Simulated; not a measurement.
## GdTl3: single point with PBE

The system is GdTl3.

```
CELL_PARAMETERS angstrom
4.69000 0.00000 0.00000
0.00000 4.69000 0.00000
0.00000 0.00000 4.69000
ATOMIC_POSITIONS crystal
Tl 0.49783 0.49653 0.99178
Tl 0.49431 0.00314 0.50669
Tl 0.00364 0.50186 0.49619
Gd 0.99393 0.00421 0.99419
```

The cell isn't the ideal one: atoms moved at random, drawn with an rms of 0.05 Å.

```json
{
 "Program": "unnamed code",
 "Task": "single point",
 "Functional": "PBE",
 "Potentials or basis": "built-in PAW",
 "Cutoff": "420 eV (not typed: the program's choice for these potentials)",
 "k mesh": "6 × 6 × 6",
 "Occupations": "fermi-dirac, width 0.05 eV",
 "Spin": "collinear spin, ferromagnetic start",
 "Starting moments": "[0.0, 0.0, 0.0, 7.0] μB"
}
```

- Pressure: 4.1 GPa
- Largest force: 0.269 eV/Å
- Band gap on the k mesh: none (metal or under the smearing width)
- Net moment: 7.08 μB per cell
- Absolute moment: 7.16 μB per cell
- Site moments: Tl -0.00; Gd +7.00 μB

Forces in eV/Å, atoms in the order of the input:
```
Tl   0.018  0.135  0.172
Tl   0.068 -0.075 -0.249
Tl  -0.119  0.058 -0.100
Gd   0.033 -0.118  0.178
```

Levels at points of the mesh, in eV from the Fermi level:
Spin up:
| k point | band 28 | band 29 | band 30 | band 31 | band 32 | band 33 | band 34 | band 35 | band 36 | band 37 |
| --- | --- | --- | --- | --- | --- | --- | --- | --- | --- | --- |
| (0.00, 0.00, 0.00) | -3.92 | -3.91 | -1.25 | -1.25 | -1.24 | 2.15 | 2.16 | 2.16 | 2.73 | 2.74 |
| (0.00, 0.00, -0.50) | -4.70 | -3.12 | -1.29 | -1.29 | -0.85 | 1.11 | 1.97 | 2.02 | 2.15 | 3.03 |
| (0.00, -0.50, 0.00) | -4.70 | -3.12 | -1.29 | -1.29 | -0.85 | 1.10 | 1.93 | 2.03 | 2.19 | 3.03 |
| (0.00, -0.50, -0.50) | -4.69 | -4.69 | -3.56 | -0.32 | -0.32 | 1.17 | 2.24 | 2.33 | 2.59 | 2.60 |
| (-0.50, 0.00, 0.00) | -4.70 | -3.12 | -1.30 | -1.29 | -0.84 | 1.10 | 2.01 | 2.02 | 2.11 | 3.01 |
| (-0.50, 0.00, -0.50) | -4.69 | -4.69 | -3.56 | -0.32 | -0.32 | 1.17 | 2.24 | 2.29 | 2.59 | 2.63 |
| (-0.50, -0.50, 0.00) | -4.69 | -4.69 | -3.56 | -0.32 | -0.32 | 1.17 | 2.24 | 2.32 | 2.58 | 2.60 |
| (-0.50, -0.50, -0.50) | -4.71 | -4.71 | -3.26 | -2.06 | -2.06 | -2.05 | 2.46 | 2.81 | 2.81 | 3.83 |
Spin down:
```tsv
k point	band 23	band 24	band 25	band 26	band 27	band 28
(0.00, 0.00, 0.00)	-1.28	-1.28	-1.27	0.30	0.30	0.30
(0.00, 0.00, -0.50)	-1.05	-1.05	-0.49	0.29	0.29	0.41
(0.00, -0.50, 0.00)	-1.05	-1.05	-0.50	0.29	0.30	0.41
(0.00, -0.50, -0.50)	-3.35	0.09	0.09	0.33	0.33	0.40
(-0.50, 0.00, 0.00)	-1.05	-1.04	-0.49	0.29	0.29	0.41
(-0.50, 0.00, -0.50)	-3.35	0.08	0.10	0.33	0.33	0.41
(-0.50, -0.50, 0.00)	-3.35	0.09	0.10	0.33	0.33	0.40
(-0.50, -0.50, -0.50)	-3.39	-1.89	-1.89	-1.88	0.40	0.40
```

Run time: 44 s on 2 threads of AMD EPYC 7B13 (Zen 3), with other jobs on the host, peak memory 0.88 GiB.

Caveat: without U or exact exchange the f levels are misplaced, which can shift volumes. Spin-orbit coupling is left out, which matters for the levels of Gd, Tl.
